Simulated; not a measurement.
**K₂PaF₇ — electric field gradients**

The cell is an entry of the Crystallography Open Database (COD), ions relaxed with PBE at fixed cell.

Space group C2/c (No. 15); a = 13.7600, b = 6.7420, c = 8.1450 Å, β = 125.17°.

```csv
site,Wyckoff,site symmetry,x,y,z
K,8f,1,0.3254,0.0074,0.2551
Pa,4e,2,0.5000,0.5244,0.2500
F7,4e,2,0.5000,0.8522,0.2500
F9,8f,1,0.5763,0.6363,0.5670
F13,8f,1,0.3867,0.2761,0.0670
F17,8f,1,0.8220,0.1161,0.1465
```

One atom of each set is listed; the run and its k-mesh use a cell of 20 atoms with edges of 7.66, 7.66, 8.14 Å.

The numbers come from a DFT calculation (PBE, plane waves and PAW, scalar-relativistic, 420 eV cutoff, Γ-centred 4×4×3 k-points, Fermi–Dirac smearing 0.02 eV).

C_Q = eQV_zz/h, which is 24.18 MHz for Q = 1 b and V_zz = 10²¹ V/m²; η = (V_xx − V_yy)/V_zz.

K-41: I = 3/2, Q = 73.40 mb; Pa-231: I = 3/2, Q = -1720 mb. Nuclear quadrupole moments: year-2017 set (Pyykkö).

```csv
site,atoms,first shell,V_zz (10²¹ V/m²),η,C_Q (MHz)
K,4,9 F at 2.64–3.00 Å; also 1 F at 3.43 Å,-1.34,0.89,-2.38
Pa,2,9 F at 2.17–2.51 Å,49.6,0.33,-2065
F7,2,"1 Pa at 2.21 Å, 2 K at 2.64 Å",4.18,0.35,–
F9,4,"1 Pa at 2.28 Å; also 1 Pa at 2.51 Å, 2 K at 2.73–3.00 Å",4.35,0.93,–
F13,4,1 Pa at 2.19 Å; also 3 K at 2.80–2.95 Å,3.69,0.41,–
F17,4,1 Pa at 2.17 Å; also 3 K at 2.68–2.80 Å,3.85,0.68,–
```

At F13 and F17 V_zz points along its bond to Pa (within 5°) in each case. At F7 V_zz points along its shortest bond, to Pa (within 1°).

F has no stable isotope with a ground-state quadrupole moment in the table, so no C_Q is given.

Spin–orbit coupling is left out, which shifts gradients on Pa by tens of per cent. Where η is near 1 the sign of V_zz means little.

Timing: a run of the calculation behind this (20 atoms in its input) needed 90 s of wall time on one thread of Intel Xeon 6975P-C (Granite Rapids). Command: `dft run input.yaml --threads 1 --pin off --max-ram 3072MiB --backend cpu --events-out ev --progress --plain --runs-dir out`. The host was shared, so the time is rough. The program was a development build.
